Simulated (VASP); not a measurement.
# ZnS: convergence, surface energy

ZnS, slab, 18 atoms in the cell. PBE; PAW potentials Zn, S (PBE set). VASP 6.6.1.

Wanted: surface energy, atoms not relaxed within 0.02 J/m²; face levels within 0.04 eV.

Crystal: ZnS, F-43m; Face: (1 1 0); Starting cell: bulk cell relaxed first with the same functional.

Face levels: vacuum level at each face, counted from the valence top.

The series start from vacuum (Å): 12; k spacing (1/Å): 0.35; Smearing SIGMA (eV): 0.05; Cutoff ENCUT (eV): 360; SCF threshold EDIFF (eV): 1e-6; PREC: Accurate; LREAL: .FALSE.; ALGO: Normal; atomic planes: 4. Each series keeps the choices made before it, and each single choice may use up half of a tolerance. Times cover all steps of a run.

## Vacuum (Å)

| Vacuum (Å) | Surface energy, atoms not relaxed (J/m²) | Face levels, largest deviation (eV) | Time (s) |
|---|---|---|---|
| 5 | 0.768 | 0.083 | 10 |
| 7 | 0.771 | 0.008 | 11 |
| 9 | 0.771 | 0.009 | 13 |
| 12 | 0.771 | 0.001 | 17 |
| 15 | 0.772 | 0.001 | 18 |
| 20 (reference) | 0.772 | 0.000 | 21 |

Chosen: 7, the loosest value from which every tighter one stays within half of the tolerance.

## k spacing (1/Å)

| k spacing (1/Å) | Surface energy, atoms not relaxed (J/m²) | Face levels, largest deviation (eV) | Time (s) |
|---|---|---|---|
| 0.8 | 0.778 | 0.038 | 6.2 |
| 0.6 | 0.778 | 0.038 | 6.3 |
| 0.45 | 0.772 | 0.012 | 8.2 |
| 0.35 | 0.771 | 0.004 | 11 |
| 0.25 | 0.770 | 0.001 | 19 |
| 0.2 (reference) | 0.770 | 0.000 | 26 |

Chosen: 0.45.

## Smearing SIGMA (eV)

| Smearing SIGMA (eV) | Surface energy, atoms not relaxed (J/m²) | Face levels, largest deviation (eV) | Time (s) |
|---|---|---|---|
| 0.2 | 0.772 | 0.000 | 7.8 |
| 0.1 | 0.772 | 0.000 | 7.6 |
| 0.05 | 0.772 | 0.000 | 8.2 |
| 0.02 (reference) | 0.772 | 0.000 | 9.3 |

Chosen: 0.2.

## Cutoff ENCUT (eV)

| Cutoff ENCUT (eV) | Surface energy, atoms not relaxed (J/m²) | Face levels, largest deviation (eV) | Time (s) |
|---|---|---|---|
| 220 | 0.762 | 0.030 | 5.3 |
| 280 | 0.771 | 0.002 | 6.2 |
| 320 | 0.772 | 0.001 | 6.9 |
| 360 | 0.772 | 0.001 | 7.8 |
| 410 | 0.772 | 0.000 | 10 |
| 500 (reference) | 0.772 | 0.000 | 12 |

Chosen: 280.

## SCF threshold EDIFF (eV)

| SCF threshold EDIFF (eV) | Surface energy, atoms not relaxed (J/m²) | Face levels, largest deviation (eV) | Time (s) |
|---|---|---|---|
| 0.001 | 0.770 | 0.055 | 4.8 |
| 0.0001 | 0.771 | 0.037 | 5.5 |
| 1e-5 | 0.771 | 0.019 | 6.6 |
| 1e-6 | 0.771 | 0.001 | 6.2 |
| 1e-7 (reference) | 0.771 | 0.000 | 7.7 |

Chosen: 1e-5.

## PREC

| PREC | Surface energy, atoms not relaxed (J/m²) | Face levels, largest deviation (eV) | Time (s) |
|---|---|---|---|
| Accurate | 0.771 | 0.000 | 6.6 |
| Normal | 0.773 | 0.002 | 5.5 |

Chosen: Normal; it saves 1.1 s of 6.6.

## LREAL

| LREAL | Surface energy, atoms not relaxed (J/m²) | Face levels, largest deviation (eV) | Time (s) |
|---|---|---|---|
| .FALSE. | 0.773 | 0.000 | 5.5 |
| Auto | 0.774 | 0.000 | 5.3 |

Chosen: .FALSE.; no other choice that stays within half of the tolerance saves 30 % of the time.

## ALGO

| ALGO | Surface energy, atoms not relaxed (J/m²) | Face levels, largest deviation (eV) | Time (s) |
|---|---|---|---|
| Normal | 0.773 | 0.000 | 5.5 |
| Fast | 0.773 | 0.016 | 5.5 |
| All | 0.773 | 0.020 | 7.0 |

Chosen: Normal.

## Atomic planes

| Atomic planes | Surface energy, atoms not relaxed (J/m²) | Face levels, largest deviation (eV) | Time (s) |
|---|---|---|---|
| 3 | 0.808 | 0.010 | 4.9 |
| 4 | 0.773 | 0.041 | 5.5 |
| 6 | 0.782 | 0.021 | 7.4 |
| 7 | 0.786 | 0.020 | 9.4 |
| 9 | 0.787 | 0.006 | 13 |
| 11 (reference) | 0.787 | 0.000 | 17 |

Chosen: 9.

Also changed on the way: k-point spacing in the plane (1/Å): from 0.35 to 0.45.

## All choices together

| Input | Surface energy, atoms not relaxed (J/m²) | Face levels, largest deviation (eV) | Time (s) |
|---|---|---|---|
| chosen settings | 0.787 | 0.013 | 13 |
| reference settings throughout | 0.782 | 0.000 | 635 |

The tolerance is met.

Values of the reference run: Face levels: 5.423, 5.423 eV.

## The input

INCAR.step1:
```
ALGO = Normal
EDIFF = 1E-5
ENCUT = 280
GGA = PE
ISMEAR = 0
KPAR = 8
LASPH = True
LCHARG = False
LREAL = False
LWAVE = False
NELM = 120
PREC = Normal
SIGMA = 0.2
```

INCAR.step2, as INCAR.step1 but for:
```
- KPAR = 8
+ DIPOL = 0.5 0.5 0.5
+ IDIPOL = 3
+ LDIPOL = True
+ LVACPOTAV = True
+ LVHAR = True
```

KPOINTS.step1:
```
Automatic mesh
0
Gamma
  4 3 28
  0 0 0
```

KPOINTS.step2:
```
Automatic mesh
0
Gamma
  4 3 1
  0 0 0
```

POSCAR.step1:
```
ZnS
1.0
    3.8477634503      0.0000000000      0.0000000000
    0.0000000000      5.4415592562      0.0000000000
    1.9238817252      2.7207796281      1.9238817252
Zn S
1 1
Direct
    0.5000000000      0.7500000000      0.0000000000
    0.0000000000      0.0000000000      0.0000000000
```

POSCAR.step2:
```
ZnS
1.0
    3.8477634503      0.0000000000      0.0000000000
    0.0000000000      5.4415592562      0.0000000000
    0.0000000000      0.0000000000     22.3910537996
Zn S
9 9
Direct
    0.7500000000      0.0000000000      0.1563124287
    0.2500000000      0.5000000000      0.2422343214
    0.7500000000      0.0000000000      0.3281562143
    0.2500000000      0.5000000000      0.4140781071
    0.7500000001      0.0000000000      0.5000000000
    0.2500000001      0.5000000000      0.5859218929
    0.7500000001      0.0000000000      0.6718437857
    0.2500000001      0.5000000000      0.7577656786
    0.7500000001      0.0000000000      0.8436875713
    0.2500000000      0.2500000000      0.1563124287
    0.7500000000      0.7500000000      0.2422343214
    0.2500000000      0.2500000000      0.3281562143
    0.7500000000      0.7500000000      0.4140781071
    0.2500000001      0.2500000000      0.5000000000
    0.7500000001      0.7500000000      0.5859218929
    0.2500000001      0.2500000000      0.6718437857
    0.7500000001      0.7500000000      0.7577656786
    0.2500000001      0.2500000000      0.8436875713
```

Commands (each step's output is kept before the next begins):
```
cat potpaw_PBE.64/Zn/POTCAR potpaw_PBE.64/S/POTCAR > POTCAR
cp INCAR.step1 INCAR
cp KPOINTS.step1 KPOINTS
cp POSCAR.step1 POSCAR
mpirun -np 8 vasp_std > vasp.out
rm WAVECAR CHG
cp INCAR.step2 INCAR
cp KPOINTS.step2 KPOINTS
cp POSCAR.step2 POSCAR
mpirun -np 8 vasp_std > vasp.out
```

Limits: The face is cut as in the bulk; no reconstruction is tried; the program found no field-free region, so the vacuum level is rough; the atoms keep their starting positions, so the number serves for convergence, not as the relaxed result; band edges are those on the mesh, and even and odd meshes hold different points.

The chosen input took VASP 6.6.1 13 s on 8 cores (Intel Xeon 6975P-C (Granite Rapids)), a shared host.
